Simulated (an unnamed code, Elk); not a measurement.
RbBr (Pm-3m): two all-electron programs compared

```xyz
2
Lattice="4.1261 0.0000 0.0000 0.0000 4.1261 0.0000 0.0000 0.0000 4.1261" Properties=species:S:1:pos:R:3 pbc="T T T"
Rb    0.0000    0.0000    0.0000
Br    2.0630    2.0630    2.0630
```

Cell and positions are as listed in the database, not relaxed. Both programs use PBEsol, scalar-relativistic bands, a 6×6×6 mesh for the density and a 12×12×12 mesh for the levels. Elk 11.2.3 with local patches: APW+lo, RKmax 7.5, extra and conduction local orbitals on the fine mesh. The unnamed code: LAPW with a basis error target of 1 meV/atom.

(1) Elk gives a gap of 3.920 eV and a least direct gap of 4.074 eV on the mesh. What does the unnamed code give?

(2) How do the interband spectra along x compare, as means of ε₂ over windows of 3 eV (independent particles; Gaussian lines of σ = 0.15 eV in the unnamed code, Lorentzian lines of half width 0.14 eV in Elk)?

(3) How do the band masses at Γ compare (mₑ, negative for holes; Cartesian directions; Elk from fits to levels on short lines; the unnamed code from band slopes)?

Answers

(1) 3.906 and 4.062 eV: differences of -14 and -12 meV.

(2) 

```csv
window (eV),Elk,unnamed code,unnamed code/Elk
3 to 6,0.67,0.58,0.87
6 to 9,3.72,3.92,1.05
9 to 12,1.86,1.88,1.01
12 to 15,1.33,1.32,0.99
15 to 18,1.87,1.92,1.03
```

Lorentzian tails move some weight between windows, most of all next to a gap or a strong peak.

(3) 

```json
{"side": "conduction", "direction": "100", "branch from the edge": "1", "Elk": "0.311", "unnamed code": "0.31"}
{"side": "conduction", "direction": "110", "branch from the edge": "1", "Elk": "0.311", "unnamed code": "0.31"}
{"side": "conduction", "direction": "111", "branch from the edge": "1", "Elk": "0.311", "unnamed code": "0.31"}
```

Further branches (9) aren't compared: Elk's levels there step or bend so that two fits differ by over 2.5 %, or its lines don't pass them; those are likely the poorer matches.

Caveats: no spin-orbit coupling on heavy atoms; semilocal gaps are low, and what follows the gap (onsets, screening, light masses) shifts with it; without spin-orbit coupling, bands that meet at the valence top are not the light and heavy holes of experiment.

Cost (inputs of 2 atoms), wall time on one thread of Arm Neoverse V1: PBEsol band structure in the unnamed code, 69 s. Time covers all that its run computed. The hosts were shared, and the unnamed code was a development build.
